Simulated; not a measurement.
Crystal: BaC2.

```xyz
3
Lattice="2.6188 1.5120 2.4860 -2.6188 1.5120 2.4860 0.0000 -3.0239 2.4860" Properties=species:S:1:pos:R:3 pbc="T T T"
Ba    0.0000    0.0000    0.0000
C     0.0000    0.0000    3.0955
C     0.0000    0.0000    4.3624
```

The cell comes from a database or a generator and needn't be the stable form of this composition.

Base run:

```yaml
Program: an electronic-structure code
Functional: HSE06 form with a typed share of exact exchange
Potentials_or_basis: built-in PAW
Cutoff: "420 eV (not typed: the program's choice for these potentials)"
k_mesh: 4 × 4 × 4
Occupations: fermi-dirac, width 0.05 eV
Spin: no spin polarisation
```

Its results: band gap on the k mesh 2.84 eV, indirect (least direct gap 3.40 eV); pressure -2.2 GPa; largest force 0.940 eV/Å.

Problem. The run is repeated on the same cell with these changes: screening (1/å) from 0.15 to 0.2. What comes out?

Solution. Band gap on the k mesh 2.68 eV, indirect (least direct gap 3.25 eV); pressure -2.2 GPa; largest force 0.925 eV/Å.

Caveats: spin-orbit coupling is left out, which moves the levels of the heavy elements; the PAW data sets come from PBE, with cores solved anew for the run's functional, which leaves a small shift of forces and pressure; the thresholds are loose for stress.

A k mesh can miss the band edges.

Of two timed runs behind this (inputs of 3 atoms), the shorter took 24 s of wall time and the longer 28 s, on 2 threads of Intel Xeon at 2.7 GHz. Launch command: `dft run input.yaml --threads 2 --pin off --max-ram 5632MiB --backend cpu --events-out ev --progress --plain --runs-dir out`. The hosts were shared, so the times are rough. The program was a development build.
